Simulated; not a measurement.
## Two runs on GeI2

The cell is COD entry 9009105, as deposited and not checked against the literature; nothing was relaxed. Its inner coordinates are ideal values, not refined ones.

First run: DFT, PBE, PAW with the program's default frozen-core files, scalar-relativistic.

Command: `dft run input.yaml --threads 1 --pin off --max-ram 4096MiB --backend cpu --events-out ev --progress --plain --runs-dir out` The run took 30 s on 1 thread of Arm Neoverse V1, with other jobs on the host, peak memory 0.49 GiB.

```yaml
crystal:
  lattice:
    - [4.1299978706, 0.0, 0.0]
    - [-2.0649989353, 3.5766830735, 0.0]
    - [0.0, 0.0, 6.79]
  atoms:
    - { symbol: Ge, position: [0.0, 0.0, 0.0] }
    - { symbol: I, position: [0.3333333333, 0.6666666667, 0.25] }
    - { symbol: I, position: [0.6666666667, 0.3333333333, 0.75] }
kpoints:
  mp_grid: { grid: [8, 8, 5] }
  band_path:
    path:
      - [0.0, 0.0, 0.0]
      - [0.5, 0.0, 0.0]
      - [0.3333333333, 0.3333333333, 0.0]
      - [0.0, 0.0, 0.0]
      - [0.0, 0.0, 0.5]
      - [0.5, 0.0, 0.5]
      - [0.3333333333, 0.3333333333, 0.5]
      - [0.0, 0.0, 0.5]
      - [0.5, 0.0, 0.5]
    npoints: 14
scf:
  occupations: { method: fermi_dirac, width: 0.03 }
hamiltonian:
  xc: pbe
  pseudopotentials: { kind: paw }
output:
  forces: true
  stress: true
  eigenvalues: true
  efg: { contact_densities: true }
  populations: true
  bader: true
  dos: { projected: true, de: 0.2, e_range: [-14, 8] }
  write_density: true
  write_potential: true
  elf: true
  volumetric_format: npy
```

Result: converged; pressure 4.05 GPa; largest force 0.464 eV/Å; gap on the k mesh 1.88 eV (the mesh can miss the band edges); 7 SCF iterations.

No spin–orbit coupling, which matters for the heavy atoms here.

The input is then changed:

```diff
@@ -27,4 +27,5 @@
   xc: pbe
   pseudopotentials: { kind: paw }
+  dispersion: d3bj
 output:
   forces: true
@@ -33,9 +34,9 @@
   efg: { contact_densities: true }
   populations: true
-  bader: true
-  dos: { projected: true, de: 0.2, e_range: [-14, 8] }
   write_density: true
   write_potential: true
   elf: true
   volumetric_format: npy
+basis:
+  ecutrho_ratio: 8
```

(1) What does the second run give?

Answers

(1) It converged; pressure 2.44 GPa; largest force 0.464 eV/Å; gap on the k mesh 1.88 eV (the mesh can miss the band edges); 7 SCF iterations.
